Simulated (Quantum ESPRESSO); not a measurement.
**BaC2: dielectric tensor and Born charges under several settings**

```xyz
3
Lattice="-2.2035 2.2035 3.6345 2.2035 -2.2035 3.6345 2.2035 2.2035 -3.6345" Properties=species:S:1:pos:R:3 pbc="T T T"
Ba    0.0000    0.0000    0.0000
C     0.0000    0.0000    3.0020
C     0.0000    0.0000    4.2670
```

The cell comes from a database or a generator and needn't be the stable form of this composition.

All runs used Quantum ESPRESSO 7.5; k mesh 6 × 6 × 6, shifted; given cell; no spin polarisation; cutoff 612 eV; occupations smeared at first, fixed for the response.

| level | potentials | pressure (GPa) | ε∞ (diagonal) | Born charge of atom 1 (e) |
| --- | --- | --- | --- | --- |
| LDA | GBRV 1.5 LDA | -3.9 | 3.36, 3.36, 3.85 | 2.50 |
| PBE | GBRV 1.5 PBE | -0.2 | 3.28, 3.28, 3.79 | 2.51 |
| PBEsol | GBRV 1.5 PBEsol | -1.9 | 3.34, 3.34, 3.85 | 2.50 |
| WC | GBRV 1.5 PBE | -1.8 | 3.35, 3.35, 3.86 | 2.50 |
| BLYP | GBRV 1.5 PBE | 1.2 | 3.24, 3.24, 3.74 | 2.50 |
| AM05 | GBRV 1.5 PBE | ? | ? | ? |

Q: What stands in the row left open?

A: Pressure -0.8 GPa; ε∞ 3.31, 3.31, 3.82; Born charge of atom 1 2.51 e.

Caveats: the potentials were made for another functional, which shifts forces and pressure (some runs); the cell is more than 3 GPa from zero pressure, which shifts response properties (some runs).

For the row left open. Caveat: the potentials were made for another functional, which shifts forces and pressure.

Cost: 6 timed runs behind this (inputs of 3 atoms) took 4.7 to 6 min of wall time each (median 5.5 min), on one thread of AMD EPYC 7R43 (Zen 3). The hosts were shared, so the times are rough.
